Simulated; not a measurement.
A plane-wave DFT run (scalar-relativistic PAW potentials unless the input names others): input and command.

```yaml
crystal:
  lattice:
    - [-2.6881642708, 4.0875828117, 4.6732774278]
    - [2.6881642708, -4.0875828117, 4.6732774278]
    - [2.6881642708, 4.0875828117, -4.6732774278]
  atoms:
    - { symbol: K, position: [0.2960698394, 0.5460698394, 0.75] }
    - { symbol: K, position: [0.7039301606, 0.4539301606, 0.25] }
    - { symbol: Hg, position: [0.1116455139, 0.1636599444, 0.9479855695] }
    - { symbol: Hg, position: [0.7156743749, 0.1636599444, 0.5520144305] }
    - { symbol: Hg, position: [0.2843256251, 0.8363400556, 0.4479855695] }
    - { symbol: Hg, position: [0.8883544861, 0.8363400556, 0.0520144305] }
basis:
  ecutwfc: 420
kpoints:
  mp_grid: { grid: [8, 8, 8] }
hamiltonian:
  xc: pbe
scf:
  occupations: { method: methfessel_paxton, width: 0.01 }
output:
  forces: true
  eigenvalues: true
  stress: true
```

```bash
dft run input.yaml --threads 1 --pin off --max-ram 2560MiB --backend cpu --events-out ev --progress --plain --runs-dir out
```

Abridged log:
```
Pseudopotentials: kind: paw
Pseudopotential: K, paw, valence charge 9, recommended cutoff 420 eV (normal)
Pseudopotential: Hg, paw, valence charge 20, recommended cutoff 420 eV (normal)
Functional definition: PBE
Crystal: 6 atoms, lattice volume = 205.402 Å³
Basis set: ecut = 420 eV, 4027 PW (Γ), exchange–correlation on 96×96×96 points (8 copies of the dense FFT grid, shifted against one another)
Bands: 59, of which v1, the nominal top of the filled ones, is band 49 counted from 1 (48 counted from 0)
Symmetry: 8 space group operations
Space group: Imma (ITA 74), of the structure as read, at distance tolerance 5.9e-5 Å
k-points: 95 of 512
Initial density: superposition of atomic densities (neutral atoms: chi_scale 0, normalization atom), corrected by the library's trained network
Initial wavefunctions: pseudopotential atomic-orbital guess
Functional: x = pbe(κ = 0.804, μ = 0.21951497), c = pbe(β = 0.06672455)
SCF iter   1: F=—  HF=-58331.065863 eV  |F-HF|=—  |Δ(HF+E_count)|=         —  Δρ=1.00e-3  dr2=3.53e-3  ethr=1.77e-3  ⟨swp⟩=7.6  Hψ=21285  notcnv=0  defer=23
SCF iter   2: F=—  HF=-58331.070472 eV  |F-HF|=—  |Δ(HF+E_count)|=   4.61e-3  S|Δr|=    0.00e0  Δρ=1.09e-3  dr2=2.66e-3  ethr=3.60e-6  ⟨swp⟩=2.9  Hψ=12642  notcnv=0  defer=412
SCF iter   3: F=—  HF=-58331.069967 eV  |F-HF|=—  |Δ(HF+E_count)|=   5.06e-4  S|Δr|=    0.00e0  Δρ=2.74e-4  dr2=3.31e-4  ethr=2.71e-6  ⟨swp⟩=2.1  Hψ=9003  notcnv=0  defer=412
SCF iter   4: F=—  HF=-58331.070022 eV  |F-HF|=—  |Δ(HF+E_count)|=   5.53e-5  S|Δr|=    0.00e0  Δρ=1.42e-4  dr2=9.43e-5  ethr=3.38e-7  ⟨swp⟩=2.0  Hψ=7568  notcnv=0  defer=412
SCF iter   5: F=—  HF=-58331.070080 eV  |F-HF|=—  |Δ(HF+E_count)|=   5.81e-5  S|Δr|=    0.00e0  Δρ=9.85e-5  dr2=4.56e-5  ethr=9.63e-8  ⟨swp⟩=2.4  Hψ=8787  notcnv=0  defer=412
SCF iter   6: F=—  HF=-58331.070076 eV  |F-HF|=—  |Δ(HF+E_count)|=   4.01e-6  S|Δr|=    0.00e0  Δρ=3.63e-5  dr2=5.60e-6  ethr=4.66e-8  ⟨swp⟩=2.0  Hψ=7568  notcnv=0  defer=412
SCF iter   7: F=—  HF=-58331.070080 eV  |F-HF|=—  |Δ(HF+E_count)|=   3.60e-6  S|Δr|=    0.00e0  Δρ=1.32e-5  dr2=5.32e-7  ethr=5.72e-9  ⟨swp⟩=2.0  Hψ=8145  notcnv=0  defer=412
SCF iter   8: F=-58331.070080 eV  HF=-58331.070080 eV  |F-HF|=3.01e-8  |Δ(HF+E_count)|=   3.29e-7  S|Δr|=    0.00e0  Δρ=6.67e-6  dr2=8.23e-8  ethr=1.02e-10  ⟨swp⟩=9.6  Hψ=25378  notcnv=0
SCF 1 converged in 8 iterations: F = -58331.070080 eV  dr2 = 8.23e-8
SCF converged after 8 iterations
Stability not checked: this state was not tested for a lower state beside it, because cold or Methfessel-Paxton smearing, or corrected tetrahedra, fill the levels in a way that the test cannot read (fill_not_monotonic; see scf.lower_state_search)
Free energy (F): -58331.070080 eV
Harris-Foulkes:  -58331.070080 eV  (|F-HF|=3.01e-8)
Internal energy: -58331.070010 eV  (E = F + TS)
E sigma→0 (E₀):  -58331.070063 eV
Entropy (-TS):   -0.000070 eV (-0.012 meV/atom)
Fermi energy:    8.253280 eV
--- Forces (eV/Å), atoms counted from 1 ---
  atom   1  K      0.00000000     0.00000000     0.00089277
  atom   2  K      0.00000000     0.00000000    -0.00089277
  atom   3  Hg     0.00000000     0.00885002    -0.00543851
  atom   4  Hg     0.00000000    -0.00885002    -0.00543851
  atom   5  Hg     0.00000000     0.00885002     0.00543851
  atom   6  Hg     0.00000000    -0.00885002     0.00543851
--- Stress (GPa, compression-positive) ---
        0.026297       0.000000       0.000000
        0.000000      -0.041343       0.000000
        0.000000       0.000000      -0.057599
  P = ⅓ Tr σ = -0.0242 GPa (-0.242 kbar)
```

Apart from outputs, empty bands and the relaxation, which only the reference makes, the input differs from a reference run on usual settings in scf.occupations.method: "gaussian" → "methfessel_paxton"; scf.occupations.width: 0.1 → 0.01. The reference, at the same geometry, ended its own course with pressure -0.02 GPa, largest force 0.002 eV/Å, no gap on the mesh. This run converged in 8 SCF iterations with an energy at zero smearing 0.43 meV/atom above the reference's, pressure -0.02 GPa, largest force 0.010 eV/Å, no gap on the mesh. Its k mesh, for so narrow a smearing in a metal, is looser than usual, yet energy, pressure and forces hardly moved.

The run took 46 s on 1 thread of Arm Neoverse V2, on a shared host, peak memory 0.93 GiB.